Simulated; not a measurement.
S on an O site in HfO2

Level of theory: PBEsol, no spin polarisation, scalar-relativistic; plane waves to 420 eV (PAW set soft_2), k-mesh 2×2×2 shifted by half a step.

The relaxed host crystal (Kohn–Sham gap 3.97 eV):

```
Hf O
1.0
     5.09568    0.00000   -0.00192
     0.00000    5.17706    0.00000
    -0.87839    0.00000    5.19689
Hf O
4 8
Direct
  0.27715 0.45705 0.70818
  0.72285 0.95705 0.79182
  0.72285 0.54295 0.29182
  0.27715 0.04295 0.20818
  0.44713 0.74182 0.97999
  0.55287 0.24182 0.52001
  0.55287 0.25818 0.02001
  0.44713 0.75818 0.47999
  0.07123 0.33734 0.34088
  0.92877 0.83734 0.15912
  0.92877 0.66266 0.65912
  0.07123 0.16266 0.84088
```

Supercell of 24 atoms, rows of the matrix [[1,0,1],[-1,1,0],[-1,-1,0]] times the cell vectors; S on an O site at (0.447, 0.742, 0.980) in fractions of the cell above. Atoms are relaxed at the host's cell.

Distances from the S atom (Å), by shell of the perfect crystal:

```
shell      perfect crystal    relaxed, charge 0
 2 Hf  2.15 (2.14 to 2.16)  2.35 (2.26 to 2.43)
 2 Hf                 2.23  2.36 (2.31 to 2.41)
  2 O  2.54 (2.53 to 2.56)  2.71 (2.66 to 2.75)
```

```
charge  gap of the cell on the mesh (eV)           carriers
     0                              3.65  none in the bands
```

On this mesh the host's own supercell has a gap of 4.31 eV.

Formation energy of the neutral defect: 5.95 eV, taking atoms from and to the elements' standard states (no corrections for gases), so it belongs to those chemical potentials alone.

Relaxed cell at charge 0:

```
HfO2 S_O charge 0
1.0
     4.2173    0.0000    5.1950
    -5.0957    5.1771    0.0019
    -5.0957   -5.1771    0.0019
Hf S O
8 1 15
Direct
  0.6842 0.9192 0.4973
  0.7107 0.4433 0.9853
  0.7787 0.0000 0.0450
  0.8006 0.5158 0.5561
  0.2869 0.5494 0.0037
  0.3090 0.0670 0.5233
  0.2240 0.5085 0.4390
  0.2094 0.9820 0.9469
  0.9763 0.1578 0.4210
  0.9824 0.6345 0.8966
  0.5163 0.5996 0.3550
  0.5213 0.1032 0.8618
  0.0200 0.3622 0.1002
  0.0203 0.8555 0.6096
  0.4703 0.8859 0.1298
  0.4955 0.4119 0.6392
  0.3256 0.8087 0.4541
  0.3359 0.2971 0.9575
  0.1729 0.5502 0.6956
  0.1600 0.0372 0.1975
  0.6577 0.6915 0.0333
  0.6665 0.1975 0.5470
  0.8303 0.9456 0.8036
  0.8452 0.4764 0.3014
```

Caveats: semilocal functionals make gaps too small, which shifts levels too; small supercell, so energies and levels can be off by tenths of an eV; only one start was made, so other minima are possible.

Cost: 4 of the runs behind this (inputs of 12 to 24 atoms) needed 4.7 to 61 s of wall time each, on 8 threads of Arm Neoverse N1. Among them: PBEsol single point (24 atoms), 4.7 s; PBEsol cell relaxation (12 atoms), 55 s; PBEsol relaxation (24 atoms), 61 s. Launch command: `dft run input.yaml --threads 8 --pin off --max-ram 16384MiB --backend cpu --events-out ev --progress --plain --runs-dir out`. Each time covers all that its run computed. The machines were shared with other jobs. The program was a development build.
